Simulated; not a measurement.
The cell comes from COD entry 1539013, which wasn't checked; take it as a given geometry.

ZrRu: DFT, r2SCAN, all-electron LAPW, scalar-relativistic. What sets it apart from a plain run of this crystal: functional r2scan.

```yaml
crystal:
  lattice:
    - [3.25, 0.0, 0.0]
    - [0.0, 3.25, 0.0]
    - [0.0, 0.0, 3.25]
  atoms:
    - { symbol: Zr, position: [0.5, 0.5, 0.5] }
    - { symbol: Ru, position: [0.0, 0.0, 0.0] }
kpoints:
  mp_grid: { grid: [13, 13, 13] }
  band_path:
    path:
      - [0.0, 0.0, 0.0]
      - [0.0, 0.5, 0.0]
      - [0.5, 0.5, 0.0]
      - [0.0, 0.0, 0.0]
      - [0.5, 0.5, 0.5]
      - [0.0, 0.5, 0.0]
      - [0.5, 0.5, 0.5]
      - [0.5, 0.5, 0.0]
    npoints: 5
scf:
  occupations: { method: fermi_dirac, width: 0.08 }
hamiltonian:
  xc: r2scan
  pseudopotentials: { kind: all_electron, lapw: { basis_error: 0.001 } }
output:
  forces: true
  stress: true
  eigenvalues: true
```

Output:

```
LAPW: plane waves up to 7.813 Å⁻¹, error target 1.0e-3 eV per atom; small_component_spin mean_spin; Zr in spheres of 1.370 Å, 28 of its electrons in bands, Dirac shells []; Ru in spheres of 1.445 Å, 26 of its electrons in bands, Dirac shells []
Engine: dft
Pseudopotentials: kind: all_electron
Pseudopotential: Zr, LAPW, valence charge 28, Koelling and Harmon's equation, gaussian nucleus
Pseudopotential: Ru, LAPW, valence charge 26, Koelling and Harmon's equation, gaussian nucleus
Functional definition: r2SCAN
  parameter k0 = 0.174
  parameter k1 = 0.065
  parameter a1 = 4.9479
  exchange = r2scan_x(k0 = k0, k1 = k1, a1 = a1)
  correlation = r2scan_c
Crystal: 2 atoms, lattice volume = 34.328 Å³
Basis set: ecut = 232.54630491547547 eV, 257 PW (Γ), exchange–correlation at level 3
Bands: 33, of which v1, the nominal top of the filled ones, is band 27 counted from 1 (26 counted from 0)
Symmetry: 48 space group operations
Space group: Pm-3m (ITA 221), of the structure as read, at distance tolerance 3.3e-5 Å
k-points: 84 of 2197
Non-local potential: Zr, projectors of the file, none
Non-local potential: Ru, projectors of the file, none
Initial density: superposition of atomic densities (chi_scale 0.1, normalization cell, long waves kept (reshape's long-wave potential 0.00 eV rms))
Initial wavefunctions: plane waves of lowest kinetic energy (no species holds an atomic orbital)
Functional: x = r2scan, c = r2scan; τ floored in thin density (d = 2e-4 eV/Å³)
iter 1 solved again at ethr=8.11e-4 eV; its pass at ethr=1.00e-1 eV (dr2=4.38e-1 eV) is discarded
SCF iter   1: F=—  HF=-221257.413525 eV  |F-HF|=—  |Δ(HF+E_count)|=         —  Δρ=3.77e-2  dr2=4.39e-1  dr2_τ=1.63e0  ethr=8.11e-4  ⟨swp⟩=2.3  Hψ=17370  notcnv=0
preconditioner: auto → Kerker (q_TF=auto, 2.942 Å⁻¹)  [metal: Δε(μ)=0.137 eV  Ē_g=6.448 eV  σ=0.080 eV  W_gap=0.40  n_scr=18 (ndim 8)  ℏωp=22.0 eV  f_vac=0.000  D(μ)=0.55/eV (n_scr^D=0)]
SCF iter   2: F=—  HF=-221258.204252 eV  |F-HF|=—  |Δ(HF+E_count)|=   7.91e-1  Δρ=7.13e-2  dr2=3.49e0  dr2_τ=9.23e0  ethr=8.11e-4  ⟨swp⟩=2.7  Hψ=8802  notcnv=0  recentre
SCF iter   3: F=—  HF=-221256.858000 eV  |F-HF|=—  |Δ(HF+E_count)|=    1.35e0  Δρ=1.85e-2  dr2=1.18e-1  dr2_τ=5.30e-3  ethr=8.11e-4  ⟨swp⟩=2.1  Hψ=7978  notcnv=0
SCF iter   4: F=—  HF=-221256.851554 eV  |F-HF|=—  |Δ(HF+E_count)|=   6.45e-3  Δρ=6.72e-3  dr2=3.13e-2  dr2_τ=1.10e-2  ethr=2.19e-4  ⟨swp⟩=2.0  Hψ=8318  notcnv=0
SCF iter   5: F=—  HF=-221256.861415 eV  |F-HF|=—  |Δ(HF+E_count)|=         —  Δρ=3.63e-3  dr2=3.63e-3  dr2_τ=7.06e-2  ethr=5.80e-5  ⟨swp⟩=2.0  Hψ=8267  notcnv=0
the basis was enlarged: its passes take 4.0 MiB over the memory plan, 1 of 1 planned eigensolver slots
SCF iter   6: F=—  HF=-221256.857877 eV  |F-HF|=—  |Δ(HF+E_count)|=   3.54e-3  Δρ=1.90e-3  dr2=2.43e-3  dr2_τ=3.63e-4  ethr=6.73e-6  ⟨swp⟩=2.0  Hψ=8271  notcnv=0
SCF iter   7: F=—  HF=-221256.857527 eV  |F-HF|=—  |Δ(HF+E_count)|=   3.50e-4  Δρ=7.36e-4  dr2=4.03e-4  dr2_τ=8.38e-4  ethr=4.50e-6  ⟨swp⟩=2.0  Hψ=8271  notcnv=0
iter 8 solved again at ethr=9.83e-9 eV; its pass at ethr=7.46e-7 eV (dr2=5.31e-6 eV) is discarded
SCF iter   8: F=—  HF=-221256.857453 eV  |F-HF|=—  |Δ(HF+E_count)|=   7.41e-5  Δρ=1.53e-4  dr2=5.30e-6  dr2_τ=3.33e-5  ethr=9.83e-9  ⟨swp⟩=2.0  Hψ=13938  notcnv=0
SCF iter   9: F=—  HF=-221256.857434 eV  |F-HF|=—  |Δ(HF+E_count)|=   1.95e-5  Δρ=1.05e-4  dr2=7.96e-6  dr2_τ=1.92e-5  ethr=9.82e-9  ⟨swp⟩=3.0  Hψ=9086  notcnv=0
SCF iter  10: F=—  HF=-221256.857433 eV  |F-HF|=—  |Δ(HF+E_count)|=   5.99e-7  Δρ=6.61e-5  dr2=3.09e-6  dr2_τ=3.49e-6  ethr=9.82e-9  ⟨swp⟩=2.0  Hψ=8271  notcnv=0
SCF iter  11: F=—  HF=-221256.857432 eV  |F-HF|=—  |Δ(HF+E_count)|=   6.00e-7  Δρ=1.20e-5  dr2=9.77e-8  dr2_τ=4.55e-7  ethr=5.73e-9  ⟨swp⟩=2.0  Hψ=8271  notcnv=0
SCF iter  12: F=-221256.857432 eV  HF=-221256.857432 eV  |F-HF|=5.82e-10  |Δ(HF+E_count)|=   2.17e-8  Δρ=2.38e-6  dr2=2.84e-9  dr2_τ=2.80e-9  ethr=1.81e-10  ⟨swp⟩=2.0  Hψ=8271  notcnv=0
SCF 1 converged in 12 iterations: F = -221256.857432 eV  dr2 = 2.84e-9
NSCF: frozen V_eff on 36 k-points
SCF converged after 12 iterations
Free energy (F): -221256.857432 eV
Harris-Foulkes:  -221256.857432 eV  (|F-HF|=5.82e-10)
Internal energy: -221256.846704 eV  (E = F + TS)
E sigma→0 (E₀):  -221256.852068 eV
Entropy (-TS):   -0.010728 eV (-5.364 meV/atom)
Fermi energy:    21.098883 eV
--- Per-component energies (eV) ---
  E_band       = -5922.500958
  E_kinetic    = 229384.335379
  E_xc         = -6788.433042
  E_electrostatic = -443852.749041  (all electrons and nuclei)
  E_smearing   = -0.010728  (= −TS)
  E_closure    = 0.000000  (closes the sum)
  Σ components = -221256.857432   (vs F -221256.857432, Δ=0.00e0)
  Basis errors (estimates in eV, not in F): energy 3.7e-4 per atom: plane waves 3.2e-4 (1.5e-4 summed), levels above the bands 8.8e-49, relativity 2.4e-7, radial functions 4.9e-5, core shells 1.4e-6; eigenvalues (radial functions only) 1.7e-6; not estimated: angular momenta, meshes, grids; target (lapw.basis_error) 1.0e-3; muffin-tin radii Zr 1.370 Å, Ru 1.445 Å
--- Forces (eV/Å), atoms counted from 1 ---
  atom   1  Zr    -0.00000000     0.00000000     0.00000000
  atom   2  Ru    -0.00000000     0.00000000     0.00000000
  max |Σ_I F_I| component: 3.12e-29 eV/Å
--- Stress (GPa, compression-positive) ---
        1.682387       0.000000       0.000000
        0.000000       1.682387       0.000000
        0.000000       0.000000       1.682387
  P = ⅓ Tr σ = 1.6824 GPa (16.824 kbar)
--- Band table (eV; the first three rows and the last of 84) ---
  k-point 0: bands = ["-296.4237", "-296.4237", "-296.4237", "-251.3047", "-251.3047", "-251.2901", "-251.2901", "-251.2901", "-150.2836", "-150.2836", "-150.2815", "-150.2815", "-150.2815", "-53.6976", "-29.5678", "-22.9052", "-22.9052", "-22.9052", "-6.6893", "-6.6893", "-6.6893", "13.9265", "16.0195", "16.0195", "19.2775", "19.2775", "19.2775", "23.0532", "23.0532", "26.1322", "26.1322", "26.1322", "29.9365"]
  k-point 1: bands = ["-296.4237", "-296.4237", "-296.4237", "-251.3047", "-251.3047", "-251.2901", "-251.2901", "-251.2901", "-150.2836", "-150.2836", "-150.2815", "-150.2815", "-150.2815", "-53.6972", "-29.5660", "-22.9091", "-22.9046", "-22.9046", "-6.7215", "-6.6883", "-6.6883", "14.0570", "16.0811", "16.1214", "19.2626", "19.2626", "19.3110", "22.9053", "23.1044", "25.6959", "25.6959", "26.0537", "29.5784"]
  k-point 2: bands = ["-296.4237", "-296.4237", "-296.4237", "-251.3047", "-251.3047", "-251.2901", "-251.2901", "-251.2901", "-150.2836", "-150.2836", "-150.2815", "-150.2815", "-150.2815", "-53.6963", "-29.5611", "-22.9198", "-22.9028", "-22.9028", "-6.8097", "-6.6856", "-6.6856", "14.4353", "16.2632", "16.4077", "19.2258", "19.2258", "19.4073", "22.4923", "23.2346", "24.8166", "24.8166", "25.8352", "28.7137"]
  k-point 83: bands = ["-296.4237", "-296.4237", "-296.4237", "-251.3047", "-251.3047", "-251.2901", "-251.2901", "-251.2901", "-150.2836", "-150.2836", "-150.2815", "-150.2815", "-150.2815", "-53.6808", "-29.4410", "-22.9752", "-22.9749", "-22.9749", "-7.1008", "-7.1008", "-7.0987", "17.9291", "18.0628", "18.0628", "19.0183", "19.0183", "19.0752", "21.3387", "21.3387", "26.4459", "26.4459", "28.2421", "30.8861"]
```

Time and hardware: the run behind this (2 atoms in its input) took 39 s on one thread (processor not recorded). The program was a development build.
